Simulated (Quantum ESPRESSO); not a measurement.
B2W, 3 atoms in the cell. Symmetry: P6/mmm, No. 191, hexagonal system. Conventional cell: a = 3.020 Å, b = 3.020 Å, c = 3.050 Å, α = 90.00°, β = 90.00°, γ = 120.00°. W (site symmetry 6/mmm) has 12 B at 2.32 Å as nearest neighbours. B (site symmetry -6m2) is surrounded by 3 B at 1.74 Å. 

| Property | Result |
| --- | --- |
| Program | Quantum ESPRESSO 7.5 |
| Task | single point |
| Functional | PBE |
| Potentials or basis | SSSP 1.3 efficiency PBE |
| Cutoff | 748 eV |
| Density cutoff | 5987 eV |
| k mesh | 10 × 10 × 9 |
| Occupations | fermi-dirac, width 0.05 eV |
| Spin | no spin polarisation |
| Mixing beta | 0.5 |
| Most SCF iterations | 120 |
| SCF threshold | 6e-10 Ry |

Potentials or basis: SSSP 1.3 efficiency PBE.

Run with:

```bash
$ OMP_NUM_THREADS=1 pw.x -in pw.in > pw.out
```

Hardware: 1 thread of Arm Neoverse V1 (shared host).

Task: Estimate the wall time of this run.

Result: It took 23 s on 1 thread of Arm Neoverse V1 (shared host), peak memory 0.22 GiB. Counts: scf iterations 8, bands 16, k points 70, g dense 25257.
